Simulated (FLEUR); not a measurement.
# CrB2 under changes of volume

One of the cells (7.817 Å³/atom); the others are scaled copies at fixed shape and fractional positions:

```
CELL_PARAMETERS angstrom
2.97000 0.00000 0.00000
-1.48500 2.57210 0.00000
0.00000 0.00000 3.07000
ATOMIC_POSITIONS crystal
Cr 0.00000 0.00000 0.00000
B 0.66667 0.33333 0.50000
B 0.33333 0.66667 0.50000
```

* Program: FLEUR MaX-R8.1 (later development tree)
* Functional: LDA
* Potentials or basis: all-electron
* Basis: FLAPW
* Kmax: 4.93 1/bohr
* k mesh: 10 × 10 × 9
* Occupations: fermi-dirac, width 0.05 eV
* Spin: collinear spin, ferromagnetic start
* Starting moments: [3.001, 0.0, 0.0] μB

```tsv
volume (Å³/atom)	energy over the lowest point (meV/atom)	moment (μB per cell)
7.348	0.00	0.52
7.505	?	?
7.817	37.89	0.86
8.130	83.86	1.15
8.286	111.82	1.25
```

Task: What does the run at 7.505 Å³/atom give?

Result: Energy over the lowest point 7.59 meV/atom; moment 0.58 μB per cell.

Worked out: A Birch-Murnaghan fit of order 2 (a polynomial in V^(-2/3)) to the other rows has its minimum at 7.21 Å³/atom, just outside them, with B0 = V·E''(V) = 286 GPa at fixed shape and positions, which overstates the stiffness. It gives 7.91 meV/atom at 7.505 Å³/atom, against the run's 7.59. A parabola through the other rows of the moment, of slope 0.743 μB per Å³/atom there, gives 0.63 μB, against the run's 0.58.

Energies are extrapolated to zero smearing.

Caveats: a cell with one magnetic atom can't hold antiferromagnetic order, which such compounds often take.

Time and hardware: 5 timed runs behind this (LDA equation of state; inputs of 3 atoms) took 3.1 to 3.9 min of wall time each (median 3.5 min), on one thread of Arm Neoverse V2. Launch command: `inpgen -f crystal.txt -profile fastHighL; fleur_MPI`. The hosts were shared with other jobs, which can slow a run.
